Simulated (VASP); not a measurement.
A run of VASP 6.6.1 is set up as follows.

The input INCAR:

```
PREC = Accurate
ENCUT = 500
EDIFF = 1E-6
ISMEAR = 0
SIGMA = 0.02
LREAL = False
LASPH = True
NELM = 100
ALGO = Normal
ISIF = 2
LWAVE = False
LCHARG = False
GGA = PE
```

The input KPOINTS:

```
regular mesh
0
Gamma
  5 5 5
```

Contents of POSCAR:

```
NbH2
1.0
    0.0000000000      2.2815000000      2.2815000000
    2.2815000000      0.0000000000      2.2815000000
    2.2815000000      2.2815000000      0.0000000000
Nb H
1 2
Direct
    0.0000000000      0.0000000000      0.0000000000
    0.7500000000      0.7500000000      0.7500000000
    0.2500000000      0.2500000000      0.2500000000
```

Potentials or basis: VASP PAW PBE potentials, release 64 (Nb_sv_GW, H_GW).

The run is started by

```bash
$ cat potpaw_PBE.64/Nb_sv_GW/POTCAR potpaw_PBE.64/H_GW/POTCAR > POTCAR
$ mpirun -np 1 vasp_std > vasp.out
```

Problem. Estimate the pressure.

Solution. -1.6 GPa.

Problem. Estimate the band gap on the k mesh.

Solution. None (metal or under the smearing width).

Caveat: the k mesh is coarse (spacing up to 0.48 Å⁻¹), so the values aren't converged.

Time and hardware: the PBE single point behind this (3 atoms in its input) needed 14 s (wall time) on one MPI rank of Intel Xeon Platinum 8375C (Ice Lake). The host was shared with other jobs.
